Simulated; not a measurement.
# RbCdF3: a relaxation, part 2 of 2

The task: find the equilibrium cell of RbCdF3.

DFT PBEsol, scalar-relativistic, plane waves, PAW.

## Step 3: The relaxation

File input.yaml:

```yaml
crystal:
  lattice:
    - [4.42498073, 0.0, 0.0]
    - [0.0, 4.42498073, 0.0]
    - [0.0, 0.0, 4.42498073]
  atoms:
    - { symbol: Rb, position: [0.0, 0.0, 0.0] }
    - { symbol: Cd, position: [0.5, 0.5, 0.5] }
    - { symbol: F, position: [0.0, 0.5, 0.5] }
    - { symbol: F, position: [0.5, 0.0, 0.5] }
    - { symbol: F, position: [0.5, 0.5, 0.0] }
basis:
  ecutwfc: 420
kpoints:
  mp_grid: { grid: [6, 6, 6] }
hamiltonian:
  xc: pbesol
scf:
  occupations: { method: gaussian, width: 0.02 }
output:
  forces: true
  stress: true
  eigenvalues: true
  write_density: true
  write_potential: true
  elf: true
  volumetric_format: npy
relax:
  adjacent_minimum: "off"
  f_tol: 0.005
  max_steps: 80
  cell: { stress_tol: 0.05 }
```

Launch:

```sh
dft run input.yaml --threads 4 --pin off --max-ram 9216MiB --backend cpu --events-out ev --progress --plain --runs-dir out
```

Log:

```text
Warning: RAYON_NUM_THREADS=4 ignored (pool sized by the plan → 4); use --threads N
Engine: dft, x86_64-unknown-linux-gnu
Pseudopotentials: kind: paw
Pseudopotential: Rb, paw, valence charge 9, recommended cutoff 420 eV (normal), Rb.paw
Pseudopotential: Cd, paw, valence charge 20, recommended cutoff 420 eV (normal), Cd.paw
Pseudopotential: F, paw, valence charge 7, recommended cutoff 420 eV (normal), F.paw
Functional definition: PBEsol
  exchange = pbesol_x
  correlation = pbesol_c
Crystal: 5 atoms, lattice volume = 86.643 Å³
Basis set: ecut = 420 eV, 1743 PW (Γ), exchange–correlation on 60×60×60 points (8 copies of the dense FFT grid, shifted against one another)
Bands: 30, of which v1, the nominal top of the filled ones, is band 25 counted from 1 (24 counted from 0)
Symmetry: 48 space group operations
Space group: Pm-3m (ITA 221), of the structure as read, at distance tolerance 4.4e-5 Å
k-points: 20 of 216
Non-local potential: Rb, projectors of the file, l = 0: 3, l = 1: 2, l = 2: 2
Non-local potential: Cd, projectors of the file, l = 0: 3, l = 1: 2, l = 2: 2, l = 3: 1
Non-local potential: F, projectors of the file, l = 0: 2, l = 1: 2, l = 2: 1
PAW form: soft (Blöchl's): semilocal exchange-correlation on the pseudo side does not see the compensation charge
PAW frozen core: Rb, regenerated for the run's functional, and the local potential with it (the file was generated under x = pbe(κ = 0.804, μ = 0.2195149727645171), c = pbe(β = 0.06672455060314922))
PAW frozen core: Cd, regenerated for the run's functional, and the local potential with it (the file was generated under x = pbe(κ = 0.804, μ = 0.2195149727645171), c = pbe(β = 0.06672455060314922))
PAW frozen core: F, regenerated for the run's functional, and the local potential with it (the file was generated under x = pbe(κ = 0.804, μ = 0.2195149727645171), c = pbe(β = 0.06672455060314922))
PAW one-centre angular grid: Rb, 110 points (default); XC on 64 Gauss nodes
PAW one-centre angular grid: Cd, 590 points (default); XC on 64 Gauss nodes
PAW one-centre angular grid: F, 110 points (default); XC on 64 Gauss nodes
Initial density: superposition of atomic densities (neutral atoms: chi_scale 0, normalization atom), corrected by the library's trained network
Initial wavefunctions: pseudopotential atomic-orbital guess
Functional: x = pbesol(κ = 0.804, μ = 0.12345679012345678), c = pbesol(β = 0.046)
SCF iter   1: F=—  HF=-13806.148267 eV  |F-HF|=—  |Δ(HF+E_count)|=         —  Δρ=1.28e-2  dr2=9.23e-2  ethr=1.77e-3  ⟨swp⟩=6.5  Hψ=2577  notcnv=0
preconditioner: auto → Resta (q_TF=auto, 2.489 Å⁻¹)  ε∞=3.7  [insulator: Δε(μ)=2.884 eV  Ē_g=15.680 eV  σ=0.020 eV  W_gap=1.00  n_scr=26 (ndim 8)  ℏωp=25.9 eV  f_vac=0.093  D(μ)=0.00/eV (n_scr^D=0)  ε∞_Penn≈3.7]
SCF iter   2: F=—  HF=-13806.123260 eV  |F-HF|=—  |Δ(HF+E_count)|=   2.50e-2  Δρ=2.66e-3  dr2=2.58e-3  ethr=1.85e-4  ⟨swp⟩=2.1  Hψ=1237  notcnv=0  defer=18
SCF iter   3: F=—  HF=-13806.122870 eV  |F-HF|=—  |Δ(HF+E_count)|=   3.89e-4  Δρ=8.96e-4  dr2=4.91e-4  ethr=5.16e-6  ⟨swp⟩=2.1  Hψ=893  notcnv=0  defer=20
SCF iter   4: F=—  HF=-13806.122939 eV  |F-HF|=—  |Δ(HF+E_count)|=   6.85e-5  Δρ=3.00e-4  dr2=5.54e-5  ethr=9.83e-7  ⟨swp⟩=1.1  Hψ=589  notcnv=0  defer=20
SCF iter   5: F=—  HF=-13806.122630 eV  |F-HF|=—  |Δ(HF+E_count)|=   3.08e-4  Δρ=5.04e-5  dr2=1.63e-6  ethr=1.11e-7  ⟨swp⟩=2.3  Hψ=977  notcnv=0  defer=20
SCF iter   6: F=-13806.122634 eV  HF=-13806.122634 eV  |F-HF|=2.26e-8  |Δ(HF+E_count)|=   3.72e-6  Δρ=1.18e-5  dr2=7.56e-8  ethr=2.00e-10  ⟨swp⟩=11.5  Hψ=4681  notcnv=0
SCF 1 converged in 6 iterations: F = -13806.122634 eV  dr2 = 7.56e-8
relax step   1: F+E_penalty+E_count = -13806.12263392 eV  Δ(F+E_penalty+E_count) = +0.000e0 eV  max|allowed force component| = 2.935e-29 eV/Å  Δτ_max = 0.0000 Å  P = -0.585 GPa  Ω = 86.643 Å³  (6 SCF iters, dr2 threshold 1.00e-7 eV, accepted)
Crystal: 5 atoms, lattice volume = 85.916 Å³
Initial density: handed on by an earlier stage of this run
Initial wavefunctions: those handed on with the density
iter 1 solved again at ethr=2.57e-6 eV; its pass at ethr=3.10e-3 eV (dr2=1.29e-3 eV) is discarded
SCF iter   1: F=—  HF=-13806.126878 eV  |F-HF|=—  |Δ(HF+E_count)|=         —  Δρ=9.06e-4  dr2=9.30e-4  ethr=2.57e-6  ⟨swp⟩=2.0  Hψ=2875  notcnv=0
preconditioner: auto → Resta (q_TF=auto, 2.493 Å⁻¹)  ε∞=3.7  [insulator: Δε(μ)=3.048 eV  Ē_g=15.810 eV  σ=0.020 eV  W_gap=1.00  n_scr=26 (ndim 8)  ℏωp=26.0 eV  f_vac=0.081  D(μ)=0.00/eV (n_scr^D=0)  ε∞_Penn≈3.7]
SCF iter   2: F=—  HF=-13806.126586 eV  |F-HF|=—  |Δ(HF+E_count)|=   2.91e-4  Δρ=4.81e-4  dr2=1.10e-4  ethr=1.86e-6  ⟨swp⟩=2.0  Hψ=866  notcnv=0
SCF iter   3: F=—  HF=-13806.126170 eV  |F-HF|=—  |Δ(HF+E_count)|=   4.17e-4  Δρ=1.94e-4  dr2=3.39e-5  ethr=2.20e-7  ⟨swp⟩=2.0  Hψ=856  notcnv=0
SCF iter   4: F=—  HF=-13806.126156 eV  |F-HF|=—  |Δ(HF+E_count)|=   1.33e-5  Δρ=5.45e-5  dr2=1.79e-6  ethr=6.78e-8  ⟨swp⟩=2.8  Hψ=947  notcnv=0
SCF iter   5: F=-13806.126156 eV  HF=-13806.126156 eV  |F-HF|=1.04e-7  |Δ(HF+E_count)|=   2.60e-8  Δρ=1.59e-5  dr2=1.40e-7  ethr=1.00e-9  ⟨swp⟩=9.7  Hψ=4426  notcnv=0
SCF 2 converged in 5 iterations: F = -13806.126156 eV  dr2 = 1.40e-7
relax step   2: F+E_penalty+E_count = -13806.12615640 eV  Δ(F+E_penalty+E_count) = -3.522e-3 eV  max|allowed force component| = 1.036e-29 eV/Å  Δτ_max = 0.0000 Å  P = -0.027 GPa  Ω = 85.916 Å³  energy of the carried Pulay correction = +2.127e-3 eV  (5 SCF iters, dr2 threshold 5.00e-7 eV, accepted)
Initial wavefunctions: pseudopotential atomic-orbital guess (no wavefunctions were taken with the density)
iter 1 solved again at ethr=3.40e-7 eV; its pass at ethr=3.10e-3 eV (dr2=1.70e-4 eV) is discarded
SCF iter   1: F=—  HF=-13806.124830 eV  |F-HF|=—  |Δ(HF+E_count)|=         —  Δρ=7.38e-5  dr2=7.14e-7  ethr=3.40e-7  ⟨swp⟩=3.1  Hψ=4086  notcnv=0
preconditioner: auto → Resta (q_TF=auto, 2.493 Å⁻¹)  ε∞=3.7  [insulator: Δε(μ)=3.053 eV  Ē_g=15.809 eV  σ=0.020 eV  W_gap=1.00  n_scr=26 (ndim 8)  ℏωp=26.0 eV  f_vac=0.081  D(μ)=0.00/eV (n_scr^D=0)  ε∞_Penn≈3.7]
SCF iter   2: F=—  HF=-13806.124442 eV  |F-HF|=—  |Δ(HF+E_count)|=   3.88e-4  Δρ=3.36e-5  dr2=1.89e-7  ethr=1.43e-9  ⟨swp⟩=2.0  Hψ=1101  notcnv=0
SCF iter   3: F=—  HF=-13806.124442 eV  |F-HF|=—  |Δ(HF+E_count)|=   1.65e-7  Δρ=7.46e-6  dr2=1.52e-8  ethr=3.77e-10  ⟨swp⟩=2.4  Hψ=1009  notcnv=0
SCF iter   4: F=—  HF=-13806.124442 eV  |F-HF|=—  |Δ(HF+E_count)|=   1.14e-8  Δρ=1.37e-6  dr2=1.28e-9  ethr=3.04e-11  ⟨swp⟩=2.0  Hψ=1047  notcnv=0
SCF iter   5: F=—  HF=-13806.124442 eV  |F-HF|=—  |Δ(HF+E_count)|=   1.71e-9  Δρ=5.33e-7  dr2=2.48e-10  ethr=2.55e-12  ⟨swp⟩=2.1  Hψ=906  notcnv=0
SCF iter   6: F=-13806.124442 eV  HF=-13806.124442 eV  |F-HF|=1.82e-11  |Δ(HF+E_count)|=  5.07e-10  Δρ=1.59e-7  dr2=1.12e-11  ethr=1.00e-12  ⟨swp⟩=6.0  Hψ=2915  notcnv=0
SCF 3 converged in 6 iterations: F = -13806.124442 eV  dr2 = 1.12e-11
relax step   3: F+E_penalty+E_count = -13806.12444230 eV  Δ(F+E_penalty+E_count) = +1.714e-3 eV  max|allowed force component| = 3.477e-29 eV/Å  Δτ_max = 0.0000 Å  P = -0.074 GPa  Ω = 85.916 Å³  stress off target by 7.37e-2 GPa  SCF on the basis re-selected at this cell (its energy is not comparable with the rows above)  (6 SCF iters)
basis re-selected at this cell: Δ(F+E_penalty+E_count) = +1.714e-3 eV, ΔP = -0.047 GPa vs the last step (what re-selecting the basis moved, of the pressure what is left beyond the Pulay correction that the steps carried, after the strain that the cell walked since its last selection, with what the two solves' SCF thresholds leave and, on support functions, any second-order correction that the steps lacked; it is no measure of the basis error at this ecutwfc). This SCF's stress stands 7.37e-2 GPa from its target on what of the cell is left free (relax.cell.stress_tol is 5.00e-2 GPa) and its largest allowed force component is 3.48e-29 eV/Å (relax.f_tol is 5.00e-3 eV/Å): not within both, so this SCF does not close the relaxation
Crystal: 5 atoms, lattice volume = 85.821 Å³
iter 1 solved again at ethr=4.03e-8 eV; its pass at ethr=3.10e-3 eV (dr2=2.01e-5 eV) is discarded
SCF iter   1: F=—  HF=-13806.125140 eV  |F-HF|=—  |Δ(HF+E_count)|=         —  Δρ=1.14e-4  dr2=1.48e-5  ethr=4.03e-8  ⟨swp⟩=2.0  Hψ=2796  notcnv=0
preconditioner: auto → Resta (q_TF=auto, 2.493 Å⁻¹)  ε∞=3.7  [insulator: Δε(μ)=3.054 eV  Ē_g=15.815 eV  σ=0.020 eV  W_gap=1.00  n_scr=26 (ndim 8)  ℏωp=26.0 eV  f_vac=0.080  D(μ)=0.00/eV (n_scr^D=0)  ε∞_Penn≈3.7]
SCF iter   2: F=—  HF=-13806.124754 eV  |F-HF|=—  |Δ(HF+E_count)|=   3.86e-4  Δρ=5.70e-5  dr2=1.90e-6  ethr=2.96e-8  ⟨swp⟩=2.0  Hψ=1000  notcnv=0
SCF iter   3: F=—  HF=-13806.124739 eV  |F-HF|=—  |Δ(HF+E_count)|=   1.45e-5  Δρ=2.27e-5  dr2=4.64e-7  ethr=3.80e-9  ⟨swp⟩=2.5  Hψ=1017  notcnv=0
SCF iter   4: F=—  HF=-13806.124739 eV  |F-HF|=—  |Δ(HF+E_count)|=   1.68e-7  Δρ=6.86e-6  dr2=2.90e-8  ethr=9.27e-10  ⟨swp⟩=2.7  Hψ=1033  notcnv=0
SCF iter   5: F=-13806.124739 eV  HF=-13806.124739 eV  |F-HF|=2.20e-9  |Δ(HF+E_count)|=  5.02e-10  Δρ=2.13e-6  dr2=2.23e-9  ethr=2.72e-11  ⟨swp⟩=7.0  Hψ=3405  notcnv=0
SCF 4 converged in 5 iterations: F = -13806.124739 eV  dr2 = 2.23e-9
relax step   4: F+E_penalty+E_count = -13806.12473897 eV  Δ(F+E_penalty+E_count) = -2.967e-4 eV  max|allowed force component| = 1.111e-28 eV/Å  Δτ_max = 0.0000 Å  P = -0.002 GPa  Ω = 85.821 Å³  energy of the carried Pulay correction = +2.743e-4 eV  (5 SCF iters, dr2 threshold 1.36e-8 eV, accepted)
iter 1 solved again at ethr=3.44e-7 eV; its pass at ethr=3.10e-3 eV (dr2=1.72e-4 eV) is discarded
SCF iter   1: F=—  HF=-13806.124843 eV  |F-HF|=—  |Δ(HF+E_count)|=         —  Δρ=1.72e-5  dr2=6.05e-8  ethr=3.44e-7  ⟨swp⟩=3.1  Hψ=4102  notcnv=0
eigensolver tolerance schedule: the retry pair's looser diagonalisation over-reported the residual by 2837.99 of it (diagonalisation noise at 0.46 of the residual, at the tolerance the schedule requests for it); recorded, not acted on — ethr = c·dr2/N_el stays at c = 1.0e-1
SCF iter   2: F=—  HF=-13806.124444 eV  |F-HF|=—  |Δ(HF+E_count)|=   3.99e-4  Δρ=1.06e-5  dr2=3.07e-8  ethr=1.21e-10  ⟨swp⟩=3.1  Hψ=1495  notcnv=0
SCF iter   3: F=—  HF=-13806.124444 eV  |F-HF|=—  |Δ(HF+E_count)|=   1.12e-9  Δρ=4.92e-6  dr2=4.38e-9  ethr=6.13e-11  ⟨swp⟩=2.0  Hψ=776  notcnv=0
SCF iter   4: F=—  HF=-13806.124444 eV  |F-HF|=—  |Δ(HF+E_count)|=   4.79e-9  Δρ=1.72e-6  dr2=7.61e-10  ethr=8.77e-12  ⟨swp⟩=2.2  Hψ=838  notcnv=0
SCF iter   5: F=—  HF=-13806.124444 eV  |F-HF|=—  |Δ(HF+E_count)|=  7.82e-10  Δρ=2.15e-7  dr2=5.81e-11  ethr=1.52e-12  ⟨swp⟩=2.2  Hψ=933  notcnv=0
SCF iter   6: F=-13806.124444 eV  HF=-13806.124444 eV  |F-HF|=3.64e-12  |Δ(HF+E_count)|=  5.46e-12  Δρ=1.13e-7  dr2=1.46e-11  ethr=1.00e-12  ⟨swp⟩=5.8  Hψ=2601  notcnv=0
SCF 5 converged in 6 iterations: F = -13806.124444 eV  dr2 = 1.46e-11
relax step   5: F+E_penalty+E_count = -13806.12444396 eV  Δ(F+E_penalty+E_count) = +2.950e-4 eV  max|allowed force component| = 1.339e-28 eV/Å  Δτ_max = 0.0000 Å  P = -0.005 GPa  Ω = 85.821 Å³  stress off target by 5.19e-3 GPa  SCF on the basis re-selected at this cell (its energy is not comparable with the rows above)  (6 SCF iters)
basis re-selected at this cell: Δ(F+E_penalty+E_count) = +2.950e-4 eV, ΔP = -0.004 GPa vs the last step (what re-selecting the basis moved, of the pressure what is left beyond the Pulay correction that the steps carried, after the strain that the cell walked since its last selection, with what the two solves' SCF thresholds leave and, on support functions, any second-order correction that the steps lacked; it is no measure of the basis error at this ecutwfc). This SCF's stress stands 5.19e-3 GPa from its target on what of the cell is left free (relax.cell.stress_tol is 5.00e-2 GPa) and its largest allowed force component is 1.34e-28 eV/Å (relax.f_tol is 5.00e-3 eV/Å): within both
SCF converged after 6 iterations
Free energy (F): -13806.124444 eV
Harris-Foulkes:  -13806.124444 eV  (|F-HF|=3.64e-12)
Internal energy: -13806.124444 eV  (E = F + TS)
E sigma→0 (E₀):  -13806.124444 eV
Fermi energy:    5.934369 eV
--- Per-component energies (eV) ---
  E_band       = -645.019749
  E_kinetic    = 1316.096614
  E_local      = -6447.159470  (includes V_loc(G=0)·N_el)
  E_nonlocal   = 436.248270
  E_hartree    = 2745.241019
  E_xc         = -539.977311
  E_vxc        = -660.664126  (∫ρ·V_xc dr)
  E_paw        = -7167.051780  (= ΣΔE_a)
  E_vpaw       = -780.029064  (= ΣTr[D̂ρ^β])
  E_aug_tail   = 0.006108  (compensation charges beyond the density's cutoff)
  E_ewald      = -4150.120852
  E_core_change = 0.592958  (= ΣΔE_core)
  E_smearing   = -0.000000  (= −TS)
  E_closure    = 0.000000  (closes the sum)
  Σ components = -13806.124444   (vs F -13806.124444, Δ=0.00e0)
--- Forces (eV/Å), atoms counted from 1 ---
  atom   1  Rb     0.00000000     0.00000000    -0.00000000
  atom   2  Cd     0.00000000     0.00000000     0.00000000
  atom   3  F      0.00000000     0.00000000     0.00000000
  atom   4  F      0.00000000    -0.00000000    -0.00000000
  atom   5  F      0.00000000    -0.00000000     0.00000000
  max |Σ_I F_I| component: 3.40e-28 eV/Å
--- Stress (GPa, compression-positive) ---
       -0.005187      -0.000000       0.000000
       -0.000000      -0.005187       0.000000
        0.000000       0.000000      -0.005187
  P = ⅓ Tr σ = -0.0052 GPa (-0.052 kbar)
--- Band table (eV; the first three rows and the last of 20) ---
  k-point 0: bands = ["-94.4620", "-55.6072", "-55.6072", "-55.6072", "-19.4267", "-16.3071", "-16.0368", "-16.0368", "-3.5222", "-3.5222", "-3.5222", "-0.6439", "-0.6439", "-0.6439", "-0.2125", "-0.2125", "1.1277", "1.1277", "1.1277", "2.6685", "2.6685", "2.6685", "2.8038", "2.8038", "2.8038", "7.4613", "12.4480", "12.4480", "13.3494", "15.0782"]
  k-point 1: bands = ["-94.4620", "-55.6072", "-55.6072", "-55.6072", "-19.4211", "-16.2910", "-16.0399", "-16.0360", "-3.5338", "-3.5112", "-3.5112", "-0.8038", "-0.6874", "-0.6874", "-0.6430", "-0.2121", "1.1455", "1.1455", "1.6262", "2.6322", "2.6795", "2.6795", "2.7055", "2.8123", "2.8123", "7.9426", "12.5883", "12.6385", "13.4895", "14.8700"]
  k-point 2: bands = ["-94.4620", "-55.6073", "-55.6072", "-55.6072", "-19.4097", "-16.2610", "-16.0438", "-16.0345", "-3.5569", "-3.4890", "-3.4890", "-1.5273", "-0.7677", "-0.7677", "-0.6411", "-0.2115", "1.1689", "1.1689", "2.0590", "2.5599", "2.6352", "2.6674", "2.6674", "2.8677", "2.8677", "9.1090", "12.1727", "13.0492", "14.5353", "14.5874"]
  k-point 19: bands = ["-94.4620", "-55.6074", "-55.6074", "-55.6074", "-19.3796", "-16.0497", "-16.0497", "-16.0497", "-3.7458", "-3.7458", "-3.7458", "-2.0087", "-2.0087", "-0.9416", "-0.9416", "-0.9416", "-0.6703", "2.7481", "2.7481", "2.7481", "3.0859", "3.0859", "3.0859", "4.4073", "4.4073", "11.9020", "11.9020", "11.9020", "13.0471", "15.4674"]
--- Relaxed structure (3 steps of the walk, 3 accepted, 2 SCFs on fresh bases) ---
  F+E_penalty+E_count = -13806.12444396 eV   max|allowed force component| = 1.339e-28 eV/Å   (the final SCF, on the basis selected at the relaxed cell)
  cell:  # Å, volume = 85.8214 Å³
    - [4.41094682083558, -5.134559324391752e-34, -9.62964972193618e-35]
    - [-5.134559324391752e-34, 4.41094682083558, 2.407412430484045e-34]
    - [-9.62964972193618e-35, 2.407412430484045e-34, 4.41094682083558]
  atoms:
    - { symbol: Rb, position: [1.412264101344388e-35, 2.2668765619417367e-38, -9.067506268153154e-38] }
    - { symbol: Cd, position: [0.49999999999999994, 0.49999999999999994, 0.49999999999999994] }
    - { symbol: F, position: [-4.3524030089277676e-36, 0.49999999999999994, 0.49999999999999994] }
    - { symbol: F, position: [0.49999999999999994, -5.440503761203484e-37, 0.49999999999999994] }
    - { symbol: F, position: [0.49999999999999994, 0.49999999999999994, 1.3601259402889372e-37] }
```

Run time: 4.4 s. Hardware: 4 threads of an x86-64 CPU, shared host; peak memory 0.44 GiB.

Step by step:

```
step  energy from step 1 (eV/cell)  largest force component (eV/Å)  pressure (GPa)  volume (Å³)
   1                        0.0000                          0.0000           -0.59        86.64
   2                       -0.0035                          0.0000           -0.03        85.92
   3                       -0.0018                          0.0000           -0.07        85.92
   4                       -0.0021                          0.0000            0.00        85.82
   5                       -0.0018                          0.0000           -0.01        85.82
```

Step 1 is the start. Steps 3, 5 each repeat the geometry before them on a plane-wave basis chosen anew, so the energy can jump there without any move.

|  | before | after | change |
| --- | --- | --- | --- |
| a (Å) | 4.425 | 4.411 | -0.3 % |
| b (Å) | 4.425 | 4.411 | -0.3 % |
| c (Å) | 4.425 | 4.411 | -0.3 % |
| volume (Å³/atom) | 17.33 | 17.16 | -0.9 % |
| shortest distance (Å) | 2.212 | 2.205 | -0.3 % |
| space group (0.01 Å) | Pm-3m | Pm-3m | same |

Forces and stress were held to the start's 48 operations: a distortion of lower symmetry was not tested.

Density in a lattice plane of the grid's cell (edges 4.41 and 4.41 Å, at 0.500 of the third edge), which holds Cd and F.

Values in e/Å³, 12 rows by 12 columns:
```
 0.02  0.02  0.03  0.12  0.63  3.15  6.00  3.15  0.63  0.12  0.03  0.02
 0.03  0.03  0.03  0.07  0.24  0.67  1.04  0.67  0.24  0.07  0.03  0.03
 0.15  0.12  0.07  0.07  0.16  0.35  0.47  0.35  0.16  0.07  0.07  0.12
 1.02  0.63  0.24  0.16  0.48  1.74  2.88  1.74  0.48  0.16  0.24  0.63
 6.76  3.15  0.67  0.35  1.74  8.35 14.10  8.35  1.74  0.35  0.67  3.15
12.83  6.00  1.04  0.47  2.88 14.10 23.69 14.10  2.88  0.47  1.04  6.00
 6.76  3.15  0.67  0.35  1.74  8.35 14.10  8.35  1.74  0.35  0.67  3.15
 1.02  0.63  0.24  0.16  0.48  1.74  2.88  1.74  0.48  0.16  0.24  0.63
 0.15  0.12  0.07  0.07  0.16  0.35  0.47  0.35  0.16  0.07  0.07  0.12
 0.03  0.03  0.03  0.07  0.24  0.67  1.04  0.67  0.24  0.07  0.03  0.03
 0.02  0.02  0.03  0.12  0.63  3.15  6.00  3.15  0.63  0.12  0.03  0.02
 0.01  0.02  0.03  0.15  1.02  6.76 12.83  6.76  1.02  0.15  0.03  0.02
```
Columns run along the first of these edges and rows up along the second, over one cell in 12 and 12 even steps from the bottom left corner. Atoms in the plane (fractional): Cd at (0.50, 0.50), F at (1.00, 0.50), F at (0.50, 0.00).

ELF in the same plane.

Ten even steps from '0' (0.00) to '9' (0.88):
```
000001468987778986410000
000001357888888875310000
000000124677777642100000
111000011233333211000011
443200000111111100000234
776420001122322110002467
998741012345554321014789
899852123456765432125899
778862124578987542126887
568972124679997642127986
778862124578987542126887
899852123456765432125899
998741012345554321014789
776420001122322110002467
443200000111111100000234
111000011233333211000011
000000124677777642100000
000001357888888875310000
000001468987778986410000
000002478986568987420000
```
Columns run along the first of these edges and rows up along the second, over one cell in 24 and 20 even steps from the bottom left corner. Atoms in the plane (fractional): Cd at (0.50, 0.50), F at (1.00, 0.50), F at (0.50, 0.00).

Both are smooth fields of the valence electrons: close to the nuclei they are not physical.

Outside the cores ELF peaks at 0.82 in the shell around F, 0.6 Å from F.

## Step 4: Summary of results

This closing draws on all 2 parts. Changes of volume or cell count from the first structure of part 1.

| quantity | value |
| --- | --- |
| relaxed cell | a = 4.411 Å, b = 4.411 Å, c = 4.411 Å, α = 90.00°, β = 90.00°, γ = 90.00° |
| space group (0.01 Å) | Pm-3m (No. 221) |
| volume | 17.16 Å³/atom |
| formation energy (elements from runs with the same settings, not shown) | -2.43 eV/atom |
| gap on the mesh | 3.05 eV |

Relaxation lowered the volume by 0.9 %.

The gaps are Kohn-Sham values of a semilocal functional, not quasiparticle or optical gaps. Such gaps usually fall short of the measured ones.
